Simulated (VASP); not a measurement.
Here is a VASP 6.6.1 calculation.

File INCAR:

```
ALGO = Fast ; CSHIFT = 0.05
EDIFF = 1E-7 ; ENCUT = 520
GGA = PE ; ISIF = 2
ISMEAR = 0 ; LASPH = True
LCHARG = False ; LOPTICS = True
LREAL = False ; LWAVE = False
NBANDS = 65 ; NEDOS = 2000
NELM = 60 ; PREC = Accurate
SIGMA = 0.02
```

File KPOINTS:

```
k-points
0
Gamma
  10 10 5
```

File POSCAR:

```
CuO
1.0
    2.3446500000     -1.7134000000      0.0000000000
    2.3446500000      1.7134000000      0.0000000000
   -0.8605543552      0.0000000000      5.0594363927
Cu O
2 2
Direct
    0.4968000000      0.0032000000      0.5000000000
    0.0032000000      0.4968000000      0.0000000000
    0.4056000000      0.5714000000      0.7537000000
    0.5714000000      0.4056000000      0.2537000000
```

Potentials or basis: VASP PAW PBE potentials, release 64 (Cu, O).

Run with:

```sh
$ cat potpaw_PBE.64/Cu/POTCAR potpaw_PBE.64/O/POTCAR > POTCAR
$ mpirun -np 1 vasp_std > vasp.out
```

Task: What does it give for the band gap on the k mesh?

Result: None (metal or under the smearing width).

Task: Estimate the largest force.

Result: 0.788 eV/Å.

Task: Predict the pressure.

Result: 6.3 GPa.

Forces on the atoms (eV/Å):
```
Cu  -0.649 -0.367  0.255
Cu  -0.649  0.367  0.255
O    0.649 -0.257 -0.255
O    0.649  0.257 -0.255
```

Caveat: the run has no spin polarisation; semilocal functionals often make such compounds metallic where correlation or magnetic order opens a gap, which also shifts bond lengths. With open d or f shells a metallic result of PBE can be an artefact of self-interaction; +U or a hybrid may open a gap.

Cost: the VASP run behind this (4 atoms in its input) took 2.5 min of wall time on one MPI rank of Intel Xeon 6975P-C (Granite Rapids). The host was shared with other jobs.
